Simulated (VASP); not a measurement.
GaP:

```xyz
4
Lattice="3.8417 0.0000 0.0000 -1.9209 3.3270 0.0000 0.0000 0.0000 6.3329" Properties=species:S:1:pos:R:3 pbc="T T T"
Ga    0.0000    2.2180    0.0003
Ga    1.9209    1.1090    3.1668
P     0.0000    2.2180    2.3682
P     1.9209    1.1090    5.5346
```

Measurements of this composition are mostly on another form, of space group No. 216.

- Program: VASP 6.6.1
- Task: relaxation of cell and atoms
- Functional: PBE
- Dispersion: TS
- Potentials or basis: VASP PAW PBE potentials, release 64 (Ga_d, P)
- Cutoff: 600 eV
- k mesh: 8 × 8 × 4
- Occupations: fermi-dirac, width 0.05 eV
- Spin: no spin polarisation

At the start: pressure 1.5 GPa; volume 20.24 Å³/atom.

**Question.** How do energy, volume and symmetry change on relaxing?

**Answer.** Over 6 steps the energy falls by 2.2 meV/atom and the volume is 20.63 Å³/atom (+1.9 %); space group P6_3mc (No. 186, to 0.05 Å).

The path:
```
step  energy change (eV)  largest force (eV/Å)  pressure (GPa)  volume (Å³)
   1              0.0000                0.0492            1.50        80.94
   2             -0.0073                0.0245           -0.69        83.19
   3             -0.0084                0.0322           -0.07        82.58
   4             -0.0084                0.0332            0.00        82.55
   5             -0.0086                0.0135            0.00        82.52
   6             -0.0087                0.0051            0.00        82.51
```

Final structure:
```xyz
4
Lattice="3.8599 0.0000 0.0000 -1.9300 3.3428 0.0000 0.0000 0.0000 6.3943" Properties=species:S:1:pos:R:3 pbc="T T T"
Ga    0.0000    2.2285    0.0042
Ga    1.9300    1.1143    3.2014
P     0.0000    2.2285    2.3872
P     1.9300    1.1143    5.5844
```

Cost: the VASP run behind this (4 atoms in its input) took 3.1 min of wall time on one MPI rank of Intel Xeon Platinum 8488C (Sapphire Rapids). Launch command: `mpirun -np 1 vasp_std > vasp.out`. The host was shared with other jobs, which can slow a run.
